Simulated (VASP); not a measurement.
Runs of VASP 6.6.1 on CaCd. Symmetry: Pm-3m, No. 221, cubic system. Conventional cell: a = 3.809 Å, b = 3.809 Å, c = 3.809 Å, α = 90.00°, β = 90.00°, γ = 90.00°. Cd (site symmetry m-3m) has 8 Ca at 3.30 Å as nearest neighbours. Around Ca (site symmetry m-3m) lie 8 Cd at 3.30 Å. The cell comes from a database or a generator and needn't be the stable form of this composition.

```csv
task,level,potentials or basis,spin,cell,k mesh,cutoff (eV),smearing,optimiser,gap on the mesh (eV),pressure (GPa),relaxed volume (Å³/atom)
single point,RPBE,"VASP PAW PBE potentials, release 64 (Cd, Ca_pv)",off,as given,7 × 7 × 7,500,gaussian 0.1 eV,-,none,2.8,-
core levels,r2SCAN+rVV10,"VASP PAW PBE potentials, release 64 (Cd, Ca_sv)",off,as given,7 × 7 × 7,520,methfessel-paxton 0.2 eV,-,none,(b),-
single point,optB86b-vdW,"VASP PAW PBE potentials, release 64 (Cd, Ca_sv)","SOC, no magnetisation",as given,5 × 5 × 5,520,tetrahedron,-,-,-0.7,-
relaxation of cell and atoms,RPBE+D4,"VASP PAW PBE potentials, release 64 (Cd, Ca_pv)","collinear, ferromagnetic start",relaxed,7 × 7 × 7,580,methfessel-paxton 0.1 eV,-,none,0.1,(a)
relaxation of cell and atoms,PW91+D3(BJ),"VASP PAW PBE potentials, release 64 (Cd_sv_GW, Ca_sv_GW)",off,relaxed from: volume scaled by 1.08,7 × 7 × 7,680,gaussian 0.01 eV,vasp,none,0.0,27.11
```

Fill in the values left out.

(a) 28.08; (b) -0.2.

Caveats: the PAW data sets were made with another functional, which shifts forces and pressure a little; pairwise dispersion overbinds metals, which lowers pressure and volume (some runs).

A k mesh can miss the band edges, and rows without SOC leave out spin-orbit coupling on Cd.

A gap of «none» marks a metal or a gap under the smearing width.

The runs don't all hold the same shells in valence.

Time and hardware: 5 timed runs behind this (inputs of 2 atoms) needed 13 s to 8.5 min of wall time each (median 2 min), on one MPI rank of AMD EPYC 7R43 (Zen 3). Of these: RPBE single point, 13 s; RPBE+D4 cell relaxation, 51 s; optB86b-vdW single point with spin-orbit coupling, 3 min; PW91+D3(BJ) cell relaxation, 8.5 min. The times give a sense of scale, and aren't a controlled comparison. The hosts were shared with other jobs, which can slow a run.
